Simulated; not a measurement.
Set up this calculation, as the native input.

- Task: single point
- Functional: PBE
- Potentials or basis: built-in PAW
- Cutoff: 420 eV (not typed: the program's choice for these potentials)
- k mesh: 7 × 7 × 5
- Occupations: gaussian, width 0.014 eV
- Spin: no spin polarisation

Nb2O5:

```
CELL_PARAMETERS angstrom
3.09110 -2.62631 0.00000
3.09110 2.62631 0.00000
-2.80016 0.00000 5.13074
ATOMIC_POSITIONS crystal
Nb 0.15030 0.22909 0.29506
Nb 0.77091 0.84970 0.70494
O 0.36268 0.79107 0.35373
O 0.76211 0.88408 0.03605
O 0.11592 0.23789 0.96395
O 0.20893 0.63732 0.64627
O 0.71714 0.28286 0.50000
```

The cell comes from a database or a generator and needn't be the stable form of this composition.

The input as run:

input.yaml

```yaml
crystal:
  lattice:
    - [3.091102, -2.626306, 0.0]
    - [3.091102, 2.626306, 0.0]
    - [-2.800159, 0.0, 5.130743]
  atoms:
    - { symbol: Nb, position: [0.150302, 0.229092, 0.295059] }
    - { symbol: Nb, position: [0.770908, 0.849698, 0.704941] }
    - { symbol: O, position: [0.362684, 0.791066, 0.353734] }
    - { symbol: O, position: [0.762114, 0.88408, 0.036049] }
    - { symbol: O, position: [0.11592, 0.237886, 0.963951] }
    - { symbol: O, position: [0.208934, 0.637316, 0.646266] }
    - { symbol: O, position: [0.71714, 0.28286, 0.5] }
hamiltonian:
  xc: pbe
  pseudopotentials: { kind: paw }
kpoints:
  mp_grid: { grid: [7, 7, 5] }
scf:
  occupations: { method: gaussian, width: 0.014 }
output:
  forces: true
  stress: true
  eigenvalues: true
```

Potentials or basis: built-in PAW.

Command:

```sh
$ dft run input.yaml --threads 4 --pin off --max-ram 11264MiB --backend cpu --events-out ev --progress --plain --runs-dir out
```

Results of the run:

```json
{
  "Pressure": "-5.4 GPa",
  "Largest force": "0.666 eV/Å",
  "Band gap on the k mesh": "1.94 eV, indirect (least direct gap 2.42 eV)"
}
```

Caveat: odd divisions of the mesh miss points on the zone boundary, where band edges often lie, so the gap on the mesh can be too wide; the pressure holds a Pulay correction of +0.7 GPa for the finite cutoff.

Wall time 4.6 s on 4 threads of Arm Neoverse V2 (shared host), peak memory 0.43 GiB.
